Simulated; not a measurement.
## ScTe: distorted cells

Theory: DFT PBE, scalar-relativistic, plane waves, PAW.

Settings: cutoff 420 eV, Γ-centred mesh 12×12×6 on the computed 4-atom cell, Gaussian smearing of 0.10 eV; no spin polarisation.

Reference cell:

```
Sc Te
1.0
     4.12200    0.00000    0.00000
    -2.06100    3.56976    0.00000
     0.00000    0.00000    6.73500
Sc Te
2 2
Cartesian
  0.0000 0.0000 0.0000
  0.0000 0.0000 3.3675
  0.0000 2.3798 1.6838
  2.0610 1.1899 5.0513
```

Each variant moves atoms of this cell by the vectors given, if any (Å), and then applies a symmetric strain (tensor components, Cartesian axes). The reference cell isn't relaxed at this level. Energies are per atom at zero smearing, counted from the lowest variant. Pressure is positive in compression.

1. strain (xx yy zz yz xz xy, %) 1.33 1.33 -1.67 0.00 0.00 0.00
2. strain (xx yy zz yz xz xy, %) -1.06 -1.06 -7.06 0.00 0.00 0.00
3. strain (xx yy zz yz xz xy, %) -0.53 -0.53 0.97 0.00 0.00 0.00
4. strain (xx yy zz yz xz xy, %) -2.07 -2.07 -5.07 0.00 0.00 0.00
5. strain (xx yy zz yz xz xy, %) -2.82 -2.82 -4.32 0.00 0.00 0.00
6. strain (xx yy zz yz xz xy, %) 3.48 3.48 1.98 0.00 0.00 0.00

```json
{"result": "A", "ΔE (meV/atom)": "2.4", "P (GPa)": "2.53"}
{"result": "B", "ΔE (meV/atom)": "0.0", "P (GPa)": "2.89"}
{"result": "C", "ΔE (meV/atom)": "2.8", "P (GPa)": "-2.53"}
{"result": "D", "ΔE (meV/atom)": "108.4", "P (GPa)": "12.05"}
{"result": "E", "ΔE (meV/atom)": "115.6", "P (GPa)": "12.70"}
{"result": "F", "ΔE (meV/atom)": "123.5", "P (GPa)": "12.48"}
```

Q: Which variant gave which result?

A: A is 1, B is 3, C is 6, D is 4, E is 5, F is 2. The pressure falls as the cell grows: from the smallest volume to the largest the variants are 5, 2, 4, 3, 1, 6.

Cost: 6 timed runs behind this (PBE single point; inputs of 4 atoms) took 9.6 to 15 s of wall time each (median 12 s), on one thread (processor not recorded). The program was a development build.
